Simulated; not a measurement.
The system is SnS.

```
Sn S
1.0
     0.00000    3.26514    3.26514
     3.26514    0.00000    3.26514
     3.26514    3.26514    0.00000
Sn S
1 1
Direct
  0.00000 0.00000 0.00000
  0.25000 0.25000 0.25000
```

Measurements of this composition are mostly on another form, of space group No. 62.

Base run:

```yaml
Program: an electronic-structure code
Functional: r2SCAN0
Potentials_or_basis: built-in PAW
Cutoff: "500 eV (not typed: the program's choice for these potentials)"
k_mesh: 4 × 4 × 4
Occupations: fermi-dirac, width 0.05 eV
Spin: no spin polarisation
```

Its results: band gap on the k mesh 1.20 eV, indirect (least direct gap 1.88 eV); pressure -1.1 GPa.

Q: The run is repeated on the same cell with these changes: functional from r2SCAN0 to r2SCANh. What comes out?

A: Band gap on the k mesh 0.61 eV, indirect (least direct gap 1.23 eV); pressure -1.0 GPa.

Caveats: spin-orbit coupling is left out, which moves the levels of the heavy elements; the PAW data sets come from PBE, with cores solved anew for the run's functional, which leaves a small shift of forces and pressure; the thresholds are loose for stress.

Wall-clock times with 2 atoms in the input: r2SCAN0 band structure, 44 s; r2SCANh band structure, 63 s. They ran on one NVIDIA H100 GPU, with 2 threads of AMD EPYC 7R13 (Zen 3). Each time covers all that its run computed. The hosts were shared, and the program was a development build.
